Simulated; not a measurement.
Density of states of SnPd$_{3}$ (Pm-3m, a = 4.002 Å, b = 4.002 Å, c = 4.002 Å, α = 90.00°, β = 90.00°, γ = 90.00°), in states per eV and primitive cell, averaged over bins of 0.4 eV. Theory: DFT r2SCAN, scalar-relativistic, plane waves, PAW.

Settings: cutoff 500 eV, Γ-centred mesh 10×10×10 on the computed 4-atom cell, Gaussian smearing of 0.10 eV; no spin polarisation.

The cell is relaxed at this level. The states (both spins) are summed by tetrahedra on a 15×15×15 mesh at the self-consistent density. Energies are bin centres; the table starts no lower than −8 eV and ends at 6 eV, or lower where the solved bands end.

It is a metal at this level.

```csv
E − E_F (eV),total,Pd 4d,Sn 5p,Sn 5s,Pd 4s
-6.25,0.24,0.07,0.15,0.00,0.01
-5.85,0.78,0.26,0.45,0.01,0.03
-5.45,2.51,1.20,1.14,0.03,0.06
-5.05,2.95,1.79,1.02,0.02,0.04
-4.65,4.62,3.62,0.88,0.02,0.03
-4.25,7.21,6.41,0.66,0.03,0.01
-3.85,6.83,6.41,0.30,0.01,0.01
-3.45,5.66,5.17,0.39,0.01,0.00
-3.05,7.62,7.09,0.41,0.01,0.00
-2.65,5.46,4.98,0.36,0.01,0.00
-2.25,5.23,4.92,0.22,0.01,0.00
-1.85,10.69,10.33,0.22,0.01,0.00
-1.45,7.30,6.83,0.24,0.10,0.00
-1.05,5.27,4.54,0.21,0.21,0.00
-0.65,4.21,3.36,0.29,0.19,0.00
-0.25,3.46,2.75,0.31,0.14,0.00
0.15,0.23,0.14,0.06,0.01,0.00
0.55,0.67,0.29,0.22,0.01,0.00
0.95,2.07,0.95,0.86,0.03,0.00
1.35,1.77,0.66,0.79,0.07,0.00
1.75,1.38,0.41,0.63,0.07,0.00
2.15,1.24,0.30,0.57,0.08,0.00
2.55,1.14,0.24,0.52,0.08,0.00
2.95,1.08,0.20,0.49,0.07,0.00
3.35,0.96,0.15,0.43,0.06,0.00
3.75,0.87,0.12,0.36,0.04,0.00
4.15,0.75,0.09,0.30,0.03,0.00
4.55,0.67,0.06,0.23,0.02,0.00
4.95,0.80,0.05,0.16,0.02,0.00
5.35,1.33,0.05,0.09,0.02,0.00
5.75,1.19,0.04,0.06,0.02,0.00
```

The columns after the total are the Löwdin projections on the occupied valence shells of the potentials. The rest of the total lies in shells that are empty in the free atom, which aren't projected, and between the atoms.

Cost: 3 timed runs behind this took 23 to 53 s of wall time each, on one thread (processor not recorded). For example: r2SCAN single point, 53 s. The program was a development build.
